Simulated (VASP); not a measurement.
# Ho: equation of state with PBE

The system is Ho.

```
Ho
1.0
    -1.99052    1.99052    1.99052
     1.99052   -1.99052    1.99052
     1.99052    1.99052   -1.99052
Ho
1
Direct
  0.00000 0.00000 0.00000
```

This isn't the form of Ho at room conditions, which is hcp.

```
Program                : VASP 6.6.1
Task                   : equation of state
Functional             : PBE
Potentials or basis    : VASP PAW PBE potentials, release 64 (Ho)
Cutoff                 : 520 eV
k mesh                 : 9 × 9 × 9
Occupations            : fermi-dirac, width 0.05 eV
Spin                   : collinear spin, ferromagnetic start
Starting moments       : [4.0] μB
Further INCAR settings : ALGO = Normal; EDIFF = 1e-07; NBANDS = 20
```

```yaml
Equilibrium_volume: "34.57 Å³/atom (rough: see the caveat)"
Bulk_modulus: 22 GPa (rough)
```

Energy against volume, from the lowest point:
```tsv
volume (Å³/atom)	energy (meV/atom)
29.654	61.04
30.285	44.00
30.916	30.03
31.547	18.92
32.178	10.38
32.809	4.12
33.440	0.00
```

All runs of the series together: 13 min on 1 thread of Intel(R) Xeon(R) Platinum 8488C (Sapphire Rapids), on a shared host.

Caveat: the magnetic or orbital state may not be the lowest; the minimum lies near or beyond the end of the volumes run. The state reached can hang on the start; a lower one may exist.
